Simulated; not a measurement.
Ta$_{2}$C: computed properties

Theory: DFT PBE, scalar-relativistic, plane waves, PAW.

Settings: cutoff 420 eV, Γ-centred mesh 10×10×10 on the computed 6-atom cell, Gaussian smearing of 0.10 eV; no spin polarisation.

The structure is relaxed at this level of theory with its symmetry kept, and needn't be the ground state of this composition.

Space group I4_1md (No. 109), tetragonal, a = 5.744 Å, c = 8.152 Å. Ta has 1 C at 1.96 Å and 6 Ta at 2.80–2.95 Å; C has 2 Ta at 1.96 Å.

| Item | Value |
| --- | --- |
| Volume per atom | 151.2 bohr³ |
| Formation energy from the elements' standard states (uncorrected) | +1.823 eV/atom |
| Kohn–Sham band gap | none (metal) |
| Density of states at the Fermi level | 5.6 states/eV per cell |
| Orbital (Löwdin) character within 0.5 eV of the Fermi level | Ta 5d 76 %, Ta 6s 10 %, C 2p 8 % |
| Bader charge by site (e) | Ta (4 in the cell) 0.55, C (2 in the cell) -1.11 |

Spin-orbit coupling is left out, which matters for the bands of heavy elements.

Another cell of Ta2C relaxed alike, in P-3m1, lies 2.44 eV/atom lower, so this cell isn't the stable form at this level.

The cell was found from a structure generator's guess, not taken from experiment. Löwdin shares on free-atom orbitals overweight diffuse shells.

Wall time of the runs, where recorded: PBE cell relaxation (2 runs, 3 to 6 atoms), 57 s to 3.6 min each; PBE single point (6 atoms), 3.3 min. They ran on one thread of Intel Xeon Platinum 8488C (Sapphire Rapids). This isn't a like-for-like benchmark. The hosts were shared, and the program was a development build.
